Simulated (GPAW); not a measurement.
Runs of GPAW 26.7.0 on Pt. Symmetry: Im-3m, No. 229, cubic system. The conventional cell has a = 3.168 Å, b = 3.168 Å, c = 3.168 Å, α = 90.00°, β = 90.00°, γ = 90.00°. Around Pt (site symmetry m-3m) lie 8 Pt at 2.74 Å. This isn't the form of Pt at room conditions, which is fcc.

| level | gap on the mesh (eV) | pressure (GPa) | relaxed volume (Å³/atom) |
| --- | --- | --- | --- |
| PBEsol+D3(BJ) | none | -0.1 | 14.75 |
| PBEsol+D4 | none | -0.1 | 14.94 |
| PBEsol+D3 | none | -0.1 | (b) |
| PBEsol+D3(BJ)+ATM | none | -0.1 | (a) |
| PBEsol | none | 0.0 | 15.17 |

Alike in all rows: task relaxation of cell and atoms; potentials or basis PAW data sets generated in the run's folder for this functional, pw; no spin polarisation; cell relaxed; k mesh 12 × 12 × 12; cutoff (eV) 600; smearing fermi-dirac 0.05 eV.

Problem. Fill in the values left out.

Solution. (a) 14.87; (b) 14.77.

Caveats: the real-space grid changes only in steps as the cell moves; pairwise dispersion overbinds metals, which lowers pressure and volume (some runs).

A k mesh can miss the band edges, and the runs leave out spin-orbit coupling on Pt.

A gap of «none» marks a metal or a gap under the smearing width.

Runs at the PBE level aren't shown here.

Time and hardware: 5 timed runs behind this took 11 to 15 s of wall time each (median 14 s), on one thread of AMD EPYC 9R45 (Zen 5). For example: PBEsol+D3 cell relaxation, 11 s; PBEsol+D3(BJ) cell relaxation, 14 s; PBEsol+D4 cell relaxation, 15 s; PBEsol cell relaxation, 15 s. Each time covers all that its run computed. The hosts were shared, so the times are rough.
